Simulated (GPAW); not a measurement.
# Te2Mo (P6_3/mmc) in GPAW: settings compared

One crystal, Te2Mo, is run at these levels: r2SCAN+D4, PBE; tasks: relaxation of cell and atoms, single point.

Program: GPAW 26.7.0. These are calculated values, not measurements. Logs are shortened: lines on timing, memory, paths and dates and some standing lists are left out, and cuts for length are marked. The log counts tension as positive stress, the text compression.

### Step 1. The crystal as given

The structure is hexagonal, space group P6_3/mmc (No. 194). The conventional cell has a = 3.518 Å, b = 3.518 Å, c = 13.974 Å, α = 90.00°, β = 90.00°, γ = 120.00°. Te (site symmetry 3m) has 3 Mo at 2.72 Å as nearest neighbours. Around Mo (site symmetry -6m2) lie 6 Te at 2.72 Å.

### Step 2. Relaxation of cell and atoms, r2SCAN+D4, target pressure 1 GPa, at which the enthalpy is minimised

Input file run.py:

```python
from ase import Atoms
from ase.calculators.mixing import SumCalculator
from ase.filters import FrechetCellFilter
from ase.io import write
from ase.optimize import LBFGS
from ase.units import GPa
from dftd4.ase import DFTD4
from gpaw import GPAW, PW

atoms = Atoms(['Te', 'Te', 'Te', 'Te', 'Mo', 'Mo'],
              cell=[[3.5182, 0.0, 0.0],
                    [-1.7591, 3.0468505756, 0.0],
                    [0.0, 0.0, 13.9736]],
              scaled_positions=[[0.6666666667, 0.3333333333, 0.379],
                                [0.3333333333, 0.6666666667, 0.879],
                                [0.6666666667, 0.3333333333, 0.121],
                                [0.3333333333, 0.6666666667, 0.621],
                                [0.6666666667, 0.3333333333, 0.75],
                                [0.3333333333, 0.6666666667, 0.25]],
              pbc=True)

calc = GPAW(mode=PW(600),
            xc='MGGA_X_R2SCAN+MGGA_C_R2SCAN',
            kpts={'size': (5, 5, 2), 'gamma': True},
            occupations={'name': 'fermi-dirac', 'width': 0.05},
            nbands=46,
            convergence={'density': 1e-05, 'energy': 1e-05},
            maxiter=150,
            txt='gpaw.txt')
atoms.calc = SumCalculator([calc, DFTD4(method='r2scan')])
opt = LBFGS(FrechetCellFilter(atoms, scalar_pressure=1 * GPa), trajectory='relax.traj', logfile='-')
done = opt.run(fmax=0.02, steps=40)
calc.write('gs.gpw')
write('result.traj', atoms)
print('Converged:', done)
print('Cell:', atoms.cell.cellpar().round(4))
print('Volume:', round(atoms.get_volume(), 4))
print(atoms.get_scaled_positions().round(5))
```

Potentials or basis: GPAW PAW data sets (gpaw-data 1.2.1), pw.

On the command line:

```bash
OMP_NUM_THREADS=1 python run.py
```

gpaw.txt:

```text
__  _  _
 | _ |_)|_||  |
 |__||  | ||/\| - 26.7.0

Input parameters:
  mode=PW(ecut=600.0),
  convergence={'density': 1e-05, 'energy': 1e-05},
  kpts=MonkhorstPack(size=(5, 5, 2), gamma=True),
  maxiter=150,
  nbands=46,
  occupations=Occupations(name='fermi-dirac', width=0.05),
  xc=XC(name='MGGA_X_R2SCAN+MGGA_C_R2SCAN')

Diagonalizing LCAO Hamiltonian
Converting LCAO to pw mode

        Te

           Mo

        Te

           Te

        Mo

           Te

Atoms  # Å, Bohr magnetons
|   | symbol |         x |        y |         z |    initial magnetic moments |
|---|--------|-----------|----------|-----------|-----------------------------|
| 0 |     Te |  1.759100 | 1.015617 |  5.295994 | ( 0.0000,  0.0000,  0.0000) |
| 1 |     Te | -0.000000 | 2.031234 | 12.282794 | ( 0.0000,  0.0000,  0.0000) |
| 2 |     Te |  1.759100 | 1.015617 |  1.690806 | ( 0.0000,  0.0000,  0.0000) |
| 3 |     Te | -0.000000 | 2.031234 |  8.677606 | ( 0.0000,  0.0000,  0.0000) |
| 4 |     Mo |  1.759100 | 1.015617 | 10.480200 | ( 0.0000,  0.0000,  0.0000) |
| 5 |     Mo | -0.000000 | 2.031234 |  3.493400 | ( 0.0000,  0.0000,  0.0000) |

Unit cell  # Å
| periodic |         x |        y |         z |   lengths |     angles |
|----------|-----------|----------|-----------|-----------|------------|
|      yes |  3.518200 | 0.000000 |  0.000000 |  3.518200 |  90.000000 |
|      yes | -1.759100 | 3.046851 |  0.000000 |  3.518200 |  90.000000 |
|      yes |  0.000000 | 0.000000 | 13.973600 | 13.973600 | 120.000000 |

Number of symmetries: 12
Symmetry operations  # r_c * U_cc + t_c -> r_c
|    | kind |            matrix            |
|----|------|------------------------------|
|  0 |  σ   |  1, 1, 0,  0,-1, 0,  0, 0, 1 |
|  1 |  S6  |  1, 1, 0, -1, 0, 0,  0, 0,-1 |
|  2 |  E   |  1, 0, 0,  0, 1, 0,  0, 0, 1 |
|  3 |  C2  |  1, 0, 0, -1,-1, 0,  0, 0,-1 |
|  4 |  C2  |  0, 1, 0,  1, 0, 0,  0, 0,-1 |
|  5 |  C3  |  0, 1, 0, -1,-1, 0,  0, 0, 1 |
|  6 |  S6  |  0,-1, 0,  1, 1, 0,  0, 0,-1 |
|  7 |  σ   |  0,-1, 0, -1, 0, 0,  0, 0, 1 |
|  8 |  σ   | -1, 0, 0,  1, 1, 0,  0, 0, 1 |
|  9 |  i   | -1, 0, 0,  0,-1, 0,  0, 0,-1 |
| 10 |  C3  | -1,-1, 0,  1, 0, 0,  0, 0, 1 |
| 11 |  C2  | -1,-1, 0,  0, 1, 0,  0, 0,-1 |

BZ-sampling:
  Number of BZ points: 50
  Number of IBZ points: 10

  Monkhorst-Pack size: [5, 5, 2]
  Monkhorst-Pack shift: [0.0, 0.0, 0.25]

K-points  # in reciprocal-cell coordinates
|   |                                coordinates |     weight |
|---|--------------------------------------------|------------|
| 0 | (  0.00000000,   0.00000000,   0.00000000) | 0.02000000 |
| 1 | (  0.00000000,   0.00000000,   0.50000000) | 0.02000000 |
| 2 | (  0.20000000,   0.00000000,   0.00000000) | 0.12000000 |
| 3 | (  0.20000000,   0.00000000,   0.50000000) | 0.12000000 |
| 4 | (  0.40000000,  -0.20000000,   0.00000000) | 0.12000000 |
| 5 | (  0.40000000,  -0.20000000,   0.50000000) | 0.12000000 |
| 6 | (  0.40000000,   0.00000000,   0.00000000) | 0.12000000 |
| 7 | (  0.40000000,   0.00000000,   0.50000000) | 0.12000000 |
| 8 | (  0.40000000,   0.40000000,   0.00000000) | 0.12000000 |
| 9 | (  0.40000000,   0.40000000,   0.50000000) | 0.12000000 |

Plane wave coefficients: 5024
Cutoff: 600.0 eV

Spin-components: 1 (collinear spins)
Bands:           46
Projectors:      32
Spin-degeneracy: 2
Datatype:        complex128
[... 165 lines left out ...]
Stress tensor  # eV/Ang^3
|         x |         y |         z |
|-----------|-----------|-----------|
| -0.013241 |  0.000000 |  0.000000 |
|  0.000000 | -0.013241 |  0.000000 |
|  0.000000 |  0.000000 | -0.006717 |

Forces  # eV/Ang
|        x |        y |        z |
|----------|----------|----------|
|  0.00000 |  0.00000 | -0.13447 |  # Te   0
|  0.00000 |  0.00000 | -0.13461 |  # Te   1
|  0.00000 |  0.00000 |  0.13461 |  # Te   2
|  0.00000 |  0.00000 |  0.13447 |  # Te   3
|  0.00000 | -0.00000 |  0.00003 |  # Mo   4
| -0.00000 |  0.00000 | -0.00003 |  # Mo   5

Diagonalizing LCAO Hamiltonian
Converting LCAO to pw mode

        Te

           Mo

        Te

           Te

        Mo

           Te

Atoms  # Å, Bohr magnetons
|   | symbol |         x |        y |         z |    initial magnetic moments |
|---|--------|-----------|----------|-----------|-----------------------------|
| 0 |     Te |  1.759131 | 1.015635 |  5.292140 | ( 0.0000,  0.0000,  0.0000) |
| 1 |     Te | -0.000000 | 2.031270 | 12.276300 | ( 0.0000,  0.0000,  0.0000) |
| 2 |     Te |  1.759131 | 1.015635 |  1.692025 | ( 0.0000,  0.0000,  0.0000) |
| 3 |     Te | -0.000000 | 2.031270 |  8.676186 | ( 0.0000,  0.0000,  0.0000) |
| 4 |     Mo |  1.759131 | 1.015635 | 10.476244 | ( 0.0000,  0.0000,  0.0000) |
| 5 |     Mo | -0.000000 | 2.031270 |  3.492081 | ( 0.0000,  0.0000,  0.0000) |
[... 756 lines left out ...]
Atoms  # Å, Bohr magnetons
|   | symbol |         x |        y |         z |    initial magnetic moments |
|---|--------|-----------|----------|-----------|-----------------------------|
| 0 |     Te |  1.763276 | 1.018029 |  5.275348 | ( 0.0000,  0.0000,  0.0000) |
| 1 |     Te |  0.000001 | 2.036056 | 12.246387 | ( 0.0000,  0.0000,  0.0000) |
| 2 |     Te |  1.763276 | 1.018029 |  1.695737 | ( 0.0000,  0.0000,  0.0000) |
| 3 |     Te |  0.000001 | 2.036056 |  8.666775 | ( 0.0000,  0.0000,  0.0000) |
| 4 |     Mo |  1.763278 | 1.018028 | 10.456611 | ( 0.0000,  0.0000,  0.0000) |
| 5 |     Mo | -0.000001 | 2.036057 |  3.485512 | ( 0.0000,  0.0000,  0.0000) |

Unit cell  # Å
| periodic |         x |        y |         z |   lengths |     angles |
|----------|-----------|----------|-----------|-----------|------------|
|      yes |  3.526553 | 0.000001 | -0.000000 |  3.526553 |  89.999999 |
|      yes | -1.763276 | 3.054085 |  0.000000 |  3.526553 |  90.000001 |
|      yes | -0.000000 | 0.000000 | 13.942123 | 13.942123 | 119.999979 |

Number of symmetries: 4
Symmetry operations  # r_c * U_cc + t_c -> r_c
|   | kind |            matrix            |
|---|------|------------------------------|
| 0 |  E   |  1, 0, 0,  0, 1, 0,  0, 0, 1 |
| 1 |  C2  |  0, 1, 0,  1, 0, 0,  0, 0,-1 |
| 2 |  σ   |  0,-1, 0, -1, 0, 0,  0, 0, 1 |
| 3 |  i   | -1, 0, 0,  0,-1, 0,  0, 0,-1 |

BZ-sampling:
  Number of BZ points: 50
  Number of IBZ points: 18

  Monkhorst-Pack size: [5, 5, 2]
  Monkhorst-Pack shift: [0.0, 0.0, 0.25]
[... 192 lines left out ...]
Stress tensor  # eV/Ang^3
|         x |         y |         z |
|-----------|-----------|-----------|
| -0.013106 | -0.000000 | -0.000000 |
| -0.000000 | -0.013106 |  0.000000 |
| -0.000000 |  0.000000 | -0.013005 |

Forces  # eV/Ang
|        x |        y |        z |
|----------|----------|----------|
|  0.00000 | -0.00000 |  0.00730 |  # Te   0
| -0.00000 |  0.00000 |  0.00802 |  # Te   1
|  0.00000 | -0.00000 | -0.00802 |  # Te   2
| -0.00000 |  0.00000 | -0.00730 |  # Te   3
|  0.00001 | -0.00001 | -0.00074 |  # Mo   4
| -0.00001 |  0.00001 |  0.00074 |  # Mo   5

# Writing to gs.gpw (mode='')
```

Run time: 4.9 min. Hardware: 1 thread of AMD EPYC 9R45 (Zen 5), shared host; peak memory 0.92 GiB.

What came out:

| Quantity | Value |
| --- | --- |
| Free energy | -122.3476 eV |
| Relaxed volume | 25.03 Å³/atom |
| Relaxed cell | a = 3.527 Å, b = 3.527 Å, c = 13.942 Å, α = 90.00°, β = 90.00°, γ = 120.00° |
| Space group after relaxing (to 0.05 Å) | P6_3/mmc (No. 194) |
| Energy change on relaxing (the enthalpy is what falls) | -1.0 meV/atom |
| Ionic steps | 5 |
| Pressure after relaxing | 1.0 GPa |
| Largest force after relaxing | 0.013 eV/Å |
| Band gap on the k mesh | 0.80 eV, indirect (least direct gap 1.45 eV) |
| Dispersion energy per atom | -0.187 eV |

Forces on the atoms (eV/Å):
```
Te   0.000  0.000  0.012
Te   0.000  0.000  0.013
Te   0.000  0.000 -0.013
Te   0.000  0.000 -0.012
Mo   0.000  0.000 -0.001
Mo   0.000  0.000  0.001
```

The path:
```tsv
step	energy change (eV)	largest force (eV/Å)	pressure (GPa)	volume (Å³)
1	0.0000	0.1301	0.69	149.79
2	-0.0008	0.0940	0.84	149.74
3	-0.0016	0.0048	1.24	149.64
4	-0.0019	0.0072	1.23	149.67
5	-0.0057	0.0127	1.02	150.16
```

Final structure:
```yaml
crystal:
  lattice:
    - [3.52655, 0.00000, 0.00000]
    - [-1.76328, 3.05408, 0.00000]
    - [0.00000, 0.00000, 13.94212]
  atoms:
    - { symbol: Te, position: [0.66667, 0.33333, 0.37837] }
    - { symbol: Te, position: [0.33333, 0.66667, 0.87837] }
    - { symbol: Te, position: [0.66667, 0.33333, 0.12163] }
    - { symbol: Te, position: [0.33333, 0.66667, 0.62163] }
    - { symbol: Mo, position: [0.66667, 0.33333, 0.75000] }
    - { symbol: Mo, position: [0.33333, 0.66667, 0.25000] }
```

Caveat: the k mesh is coarse; the real-space grid changes only in steps as the cell moves; the PAW data sets were made with another functional, which shifts forces and pressure a little; spin-orbit coupling is left out, which moves the levels of the heavy elements; an odd mesh through Γ misses points on the zone boundary, where band edges often lie.

### Step 3. Single point, PBE

Input file run.py:

```python
from ase import Atoms
from ase.dft.bandgap import bandgap
from ase.io import write
from ase.units import GPa
from gpaw import GPAW, PW

atoms = Atoms(['Te', 'Te', 'Te', 'Te', 'Mo', 'Mo'],
              cell=[[3.5182, 0.0, 0.0],
                    [-1.7591, 3.0468505756, 0.0],
                    [0.0, 0.0, 13.9736]],
              scaled_positions=[[0.6666666667, 0.3333333333, 0.379],
                                [0.3333333333, 0.6666666667, 0.879],
                                [0.6666666667, 0.3333333333, 0.121],
                                [0.3333333333, 0.6666666667, 0.621],
                                [0.6666666667, 0.3333333333, 0.75],
                                [0.3333333333, 0.6666666667, 0.25]],
              pbc=True)

calc = GPAW(mode=PW(600),
            xc='PBE',
            kpts={'size': (3, 3, 1), 'gamma': True},
            occupations={'name': 'fermi-dirac', 'width': 0.05},
            nbands=46,
            convergence={'density': 1e-05, 'energy': 1e-05},
            maxiter=75,
            txt='gpaw.txt')
atoms.calc = calc
energy = atoms.get_potential_energy()
forces = atoms.get_forces()
stress = atoms.get_stress()
calc.write('gs.gpw')
write('result.traj', atoms)
print(f'Energy: {energy:.6f} eV')
print('Forces (eV/A):')
print(forces.round(4))
print('Stress (GPa):', (stress / GPa).round(3))
print('Fermi level:', round(calc.get_fermi_level(), 4), 'eV')
print(f'Gap: {bandgap(calc)[0]:.4f} eV, direct: {bandgap(calc, direct=True)[0]:.4f} eV')
```

Potentials or basis: GPAW PAW data sets (gpaw-data 1.2.1), pw.

On the command line:

```bash
OMP_NUM_THREADS=1 python run.py
```

gpaw.txt:

```text
__  _  _
 | _ |_)|_||  |
 |__||  | ||/\| - 26.7.0

Input parameters:
  mode=PW(ecut=600.0),
  convergence={'density': 1e-05, 'energy': 1e-05},
  kpts=MonkhorstPack(size=(3, 3, 1), gamma=True),
  maxiter=75,
  nbands=46,
  occupations=Occupations(name='fermi-dirac', width=0.05),
  xc=XC(name='PBE')

Diagonalizing LCAO Hamiltonian
Converting LCAO to pw mode

        Te

           Mo

        Te

           Te

        Mo

           Te

Atoms  # Å, Bohr magnetons
|   | symbol |         x |        y |         z |    initial magnetic moments |
|---|--------|-----------|----------|-----------|-----------------------------|
| 0 |     Te |  1.759100 | 1.015617 |  5.295994 | ( 0.0000,  0.0000,  0.0000) |
| 1 |     Te | -0.000000 | 2.031234 | 12.282794 | ( 0.0000,  0.0000,  0.0000) |
| 2 |     Te |  1.759100 | 1.015617 |  1.690806 | ( 0.0000,  0.0000,  0.0000) |
| 3 |     Te | -0.000000 | 2.031234 |  8.677606 | ( 0.0000,  0.0000,  0.0000) |
| 4 |     Mo |  1.759100 | 1.015617 | 10.480200 | ( 0.0000,  0.0000,  0.0000) |
| 5 |     Mo | -0.000000 | 2.031234 |  3.493400 | ( 0.0000,  0.0000,  0.0000) |

Unit cell  # Å
| periodic |         x |        y |         z |   lengths |     angles |
|----------|-----------|----------|-----------|-----------|------------|
|      yes |  3.518200 | 0.000000 |  0.000000 |  3.518200 |  90.000000 |
|      yes | -1.759100 | 3.046851 |  0.000000 |  3.518200 |  90.000000 |
|      yes |  0.000000 | 0.000000 | 13.973600 | 13.973600 | 120.000000 |

Number of symmetries: 12
[... 141 lines left out ...]
|iter:   1| |  -38.217610 | +0.48 |       |
|iter:   2| |  -38.120866 | -1.46 | -1.11 |
|iter:   3| |  -37.738141 | -1.38 | -1.14 |
|iter:   4| |  -37.260161 | -1.58 | -1.29 |
|iter:   5| |  -37.159823 | -2.22 | -1.68 |
|iter:   6| |  -37.244647 | -2.75 | -1.99 |
|iter:   7| |  -37.137103 | -3.11 | -1.82 |
|iter:   8| |  -37.137230 | -4.76 | -2.93 |
|iter:   9| |  -37.137243c| -5.78 | -3.36 |
|iter:  10| |  -37.137242c| -7.03 | -4.14 |
|iter:  11| |  -37.137242c| -7.74c| -4.85 |
|iter:  12| |  -37.137242c| -8.06c| -5.33c|

Converged in 12 steps
Energy contributions relative to reference atoms: (reference = -959430.878998)

Energy contributions:
  Kinetic:          17.638866
  Coulomb:         -24.222417
  Zero:             -0.175009
  External:          0.000000
  Xc:              -30.378661
  Entropy:          -0.000044
  Spinorbit:         0.000000
  ----------------------------
  Free energy:     -37.137264
  Extrapolated:    -37.137242

dipole moment: (-0.000099, -0.000172, -0.000789)  # |e|*Ang

Fermi level: 8.686
Eigenvalues  # (at kpt = [0.000, 0.000, 0.000])
| band index |      eig [eV] | occ [0-2] |
|------------|---------------|-----------|
|          0 |       -52.525 |     2.000 |
|        ... |               |           |
|         18 |         6.457 |     2.000 |
|         19 |         7.137 |     2.000 |
|         20 |         7.165 |     2.000 |
|         21 |         7.165 |     2.000 |
|         22 |         7.203 |     2.000 |
|         23 |         7.203 |     2.000 |
[... 8 lines left out ...]
|         32 |        11.531 |     0.000 |
|         33 |        11.531 |     0.000 |
|        ... |               |           |
|         45 |        19.173 |     0.000 |

Gap: 0.985 eV
Transition (v -> c):
  (s=0, k=2, n=25, [0.33, 0.33, 0.00]) -> (s=0, k=2, n=26, [0.33, 0.33, 0.00])
No difference between direct/indirect transitions

Forces  # eV/Ang
|        x |        y |        z |
|----------|----------|----------|
|  0.00000 |  0.00000 | -0.18372 |  # Te   0
|  0.00000 |  0.00000 | -0.18359 |  # Te   1
| -0.00000 |  0.00000 |  0.18359 |  # Te   2
| -0.00000 | -0.00000 |  0.18372 |  # Te   3
|  0.00000 |  0.00000 | -0.00005 |  # Mo   4
| -0.00000 |  0.00000 |  0.00005 |  # Mo   5

Stress tensor  # eV/Ang^3
|         x |         y |         z |
|-----------|-----------|-----------|
| -0.011223 |  0.000000 |  0.000000 |
|  0.000000 | -0.011223 |  0.000000 |
|  0.000000 |  0.000000 | -0.013972 |

# Writing to gs.gpw (mode='')
```

Wall time 7.2 s (1 thread of AMD EPYC 9R45 (Zen 5), shared host); peak memory 0.21 GiB.

These settings aren't checked as converged: the numbers below hold their error.

Results:

```yaml
Free_energy: -37.1373 eV
Pressure: 1.9 GPa
Largest_force: 0.184 eV/Å
Band_gap_on_the_k_mesh: 0.98 eV, direct
```

Caveat: the k mesh is coarse (spacing up to 0.69 Å⁻¹), so the values aren't converged; spin-orbit coupling is left out, which moves the levels of the heavy elements; an odd mesh through Γ misses points on the zone boundary, where band edges often lie; this functional lacks dispersion, which binds the layers, so the pressure and a relaxed spacing across them are unreliable.
